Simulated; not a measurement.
**EuRhGe3 (I4mm): equation of state**

An exercise on one series of results from a longer session: the logs are not shown, and one member is left open.

Method: DFT PBE+U (U_eff = 6 eV on Eu 4f), scalar-relativistic, plane waves, PAW.

These runs use a low cutoff (300 eV) and a coarse mesh on purpose, to show what cheap settings give: their numbers aren't properties of the material.

## The system as given

The structure is tetragonal, space group I4mm (No. 107). The conventional cell has a = 4.480 Å, b = 4.480 Å, c = 10.142 Å, α = 90.00°, β = 90.00°, γ = 90.00°. Around Eu (site symmetry 4mm) lie 12 Ge at 3.30 to 3.40 Å and 5 Rh at 3.51 to 3.56 Å. Ge (site symmetry 2mm) is surrounded by 2 Rh at 2.47 Å and 2 Ge at 2.75 Å. Around Ge (site symmetry 4mm) lie 1 Rh at 2.42 Å and 4 Ge at 2.75 Å. Around Rh (site symmetry 4mm) lie 5 Ge at 2.42 to 2.47 Å.

As a file:

```cif
data_structure
_symmetry_space_group_name_H-M 'P 1'
_symmetry_Int_Tables_number 1
_cell_length_a 4.4800
_cell_length_b 4.4800
_cell_length_c 10.1417
_cell_angle_alpha 90.000
_cell_angle_beta 90.000
_cell_angle_gamma 90.000
_cell_volume 203.55
loop_
_atom_site_label
_atom_site_type_symbol
_atom_site_fract_x
_atom_site_fract_y
_atom_site_fract_z
_atom_site_occupancy
Eu1 Eu 0.00000 0.00000 0.99769 1
Ge1 Ge 0.50000 0.00000 0.24558 1
Ge2 Ge 0.00000 0.50000 0.24558 1
Ge3 Ge 0.00000 0.00000 0.58784 1
Rh1 Rh 0.00000 0.00000 0.34911 1
Eu2 Eu 0.50000 0.50000 0.49769 1
Ge4 Ge 0.00000 0.50000 0.74558 1
Ge5 Ge 0.50000 0.00000 0.74558 1
Ge6 Ge 0.50000 0.50000 0.08784 1
Rh2 Rh 0.50000 0.50000 0.84911 1
```

An earlier run at PBE+U (U_eff = 6 eV on Eu 4f) left this cell at 20.355 Å³/atom and 0.00 GPa (4×4×2 mesh). The large moments point both ways and cancel.

Volume factors to run: 0.980, 1.020, 0.960, 1.040.

Set-up of the first run:

input.yaml reads:

```yaml
crystal:
  lattice:
    - [4.4499151961, 0.0, 0.0]
    - [0.0, 4.4499151961, 0.0]
    - [0.0, 0.0, 10.0736077341]
  atoms:
    - { symbol: Eu, position: [0.0, 0.0, -0.002308646], spin: 7.61 }
    - { symbol: Ge, position: [0.5, 0.0, 0.2455801459] }
    - { symbol: Ge, position: [0.0, 0.5, 0.2455801459] }
    - { symbol: Ge, position: [0.0, 0.0, 0.5878360033] }
    - { symbol: Rh, position: [0.0, 0.0, 0.3491126207] }
    - { symbol: Eu, position: [0.5, 0.5, 0.4976915535], spin: -7.61 }
    - { symbol: Ge, position: [1.0, 0.5, 0.7455798555] }
    - { symbol: Ge, position: [0.5, 1.0, 0.7455798555] }
    - { symbol: Ge, position: [0.5, 0.5, 1.0878359762] }
    - { symbol: Rh, position: [0.5, 0.5, 0.8491125094] }
basis:
  ecutwfc: 300
  ecutrho_ratio: 4
kpoints:
  mp_grid: { grid: [4, 4, 2] }
hamiltonian:
  xc: pbe
  hubbard:
    sites:
      - { species: Eu, l: f, u_eff: 6.0, starting_ns: start.occupation_matrices }
    ns_hold: { iters: 6 }
scf:
  occupations: { method: gaussian, width: 0.05 }
  lower_state_search: "off"
output:
  forces: true
  stress: true
  eigenvalues: true
  populations: true
magnetization:
  spin_polarized: true
relax:
  f_tol: 0.01
  max_steps: 40
  cell: { stress_tol: 0.1, fix: [volume] }
```

start.occupation_matrices holds the open shells' occupation matrices from the neighbouring geometry.

The run is started by

```sh
> dft run input.yaml --threads 4 --pin off --max-ram 10240MiB --backend cpu --events-out ev --progress --plain --runs-dir out
```

Among the steps run: At 0.980 of the relaxed volume; Volume × 1.020; Volume × 0.960; Scaling the volume by 1.040.

One of the session's tables, all rows but one given; the rest of the session is left out.

It belongs to the step «Energy and pressure against volume». 

| volume (Å³/atom) | energy (meV/atom) | pressure (GPa) |
| --- | --- | --- |
| 19.540 | 9.09 | 3.76 |
| 19.948 | ? | ? |
| 20.355 | 0.00 | 0.00 |
| 20.762 | 2.06 | -1.52 |
| 21.169 | 6.26 | -2.93 |

Estimate the missing values for volume (Å³/atom) = 19.948.

Worked estimate for «energy (meV/atom)». A straight line through the neighbours (19.540, 9.09) and (20.355, 0.00) gives 9.09 + (0.00 − 9.09) × (19.948 − 19.540) / (20.355 − 19.540) = 4.54; a parabola fitted to 3 rows on both sides gives 2.34.

As computed: energy (meV/atom): 2.30; pressure (GPa): 1.75. In «energy (meV/atom)» the line misses by +2.24 and the parabola by +0.04.

Limits of these values: Warnings in the runs' records: cutoff below recommended, filled band counts differ across k points.

Time and hardware: 5 of the runs behind this (inputs of 10 atoms) took 45 s to 2 min of wall time each (median 59 s), on 4 threads of Arm Neoverse V1. The hosts were shared with other jobs. The program was a development build.
